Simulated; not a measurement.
MnSe:

```
Se Mn
1.0
     0.00000    2.91000    2.91000
     2.91000    0.00000    2.91000
     2.91000    2.91000    0.00000
Se Mn
1 1
Cartesian
  4.3650 4.3650 4.3650
  0.0000 0.0000 0.0000
```

Base run:

```yaml
Program: an electronic-structure code
Functional: LDA
Potentials_or_basis: built-in PAW
Cutoff: 420 eV
Density_cutoff: 1680 eV
k_mesh: 8 × 8 × 8
Occupations: fermi-dirac, width 0.05 eV
Spin: collinear spin, ferromagnetic start
Starting_moments: "[0.0, 4.0] μB"
Hubbard_terms: Mn d U = 6 eV
```

Its results: band gap on the k mesh 0.83 eV, direct; pressure 2.8 GPa; net moment 5.00 μB per cell; site moments Se +0.02; Mn +4.45 μB.

The run is repeated on the same cell with these changes: functional from LDA to PBEsol. What comes out?

Band gap on the k mesh 0.84 eV, direct; pressure 5.0 GPa; net moment 5.00 μB per cell; site moments Se -0.00; Mn +4.47 μB.

PBEsol binds less tightly than LDA, so the same cell stands under more pressure.

Caveats: the magnetic or orbital state may not be the lowest; a cell with one magnetic atom can't hold antiferromagnetic order, which such compounds often take; the PAW data sets come from PBE, with cores solved anew for the run's functional, which leaves a small shift of forces and pressure; the density of states is complete only up to the lowest level of the last band computed.

A k mesh can miss the band edges.

Not every run made on this cell is shown here.

Time and hardware: of two timed runs behind this (inputs of 2 atoms), the shorter needed 4.7 s of wall time and the longer 8.6 s, on 2 threads of Arm Neoverse V2 or Intel Xeon 6975P-C (Granite Rapids). Launch command: `dft run input.yaml --threads 2 --pin off --max-ram 5632MiB --backend cpu --events-out ev --progress --plain --runs-dir out`. The hosts were shared with other jobs. The program was a development build.
